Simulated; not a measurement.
Levels of theory on Ba2N (COD cell start)

The compound was started in one structure type and brought to zero pressure at each level (plane-wave PAW code unnamed, Gaussian smearing of 0.05 eV, scalar-relativistic unless SOC, spin–orbit coupling, is named).

The start was a cell as deposited in COD.

The cell at PBE (neighbours within 15 % of each site's shortest distance, so a longer bond may be listed from one end only): It takes space group R-3m (No. 166, trigonal). The conventional cell has a = 4.025 Å, b = 4.025 Å, c = 22.754 Å, α = 90.00°, β = 90.00°, γ = 120.00°. Ba (site symmetry 3m) has 3 N at 2.76 Å as nearest neighbours. Around N (site symmetry -3m) lie 6 Ba at 2.76 Å.

| level | cutoff (eV) | k-mesh | final group | a (Å) | c (Å) | V (Å³/atom) | gap (eV) | B0 (GPa) | E_f (eV/atom) |
| --- | --- | --- | --- | --- | --- | --- | --- | --- | --- |
| PBE | 420 | 10×10×10 | R-3m | 4.025 | 22.754 | 35.46 | metal | 19 | -0.44 |

**Question.** Estimate the row for r²SCAN (500 eV, 10×10×10 mesh).

**Answer.** final group R-3m, a (Å) 4.018, c (Å) 22.945, V (Å³/atom) 35.64, gap (eV) metal, E_f (eV/atom) -0.59.

Volumes against PBE: r²SCAN +0.5 %. The formation energy spans 0.15 eV/atom over the functionals (r²SCAN lowest, PBE highest); the spread holds the functional's effect on the elements as well as on the compound.

All functionals run on datasets generated with PBE. E_f is the formation energy from the elements run alike, at 0 K, without zero-point energy or any correction for the binding of gas molecules; it is good to about 0.01 eV/atom as a calculation.

All runs used the PAW datasets of the set soft_2.

Wall time of the runs with 3 atoms in the input, where recorded: PBE fixed-volume relaxation (4 runs), 12 to 15 s each on 4 threads of Arm Neoverse V2; r2SCAN single point, 13 s on 4 threads of AMD EPYC 9R45 (Zen 5); PBE single point, 17 s on 4 threads of Arm Neoverse V2. Launch command: `dft run input.yaml --threads 4 --pin off --max-ram 7168MiB --backend cpu --events-out ev --progress --plain --runs-dir out`. Each time covers all that its run computed. The hosts were shared, and the program was a development build.
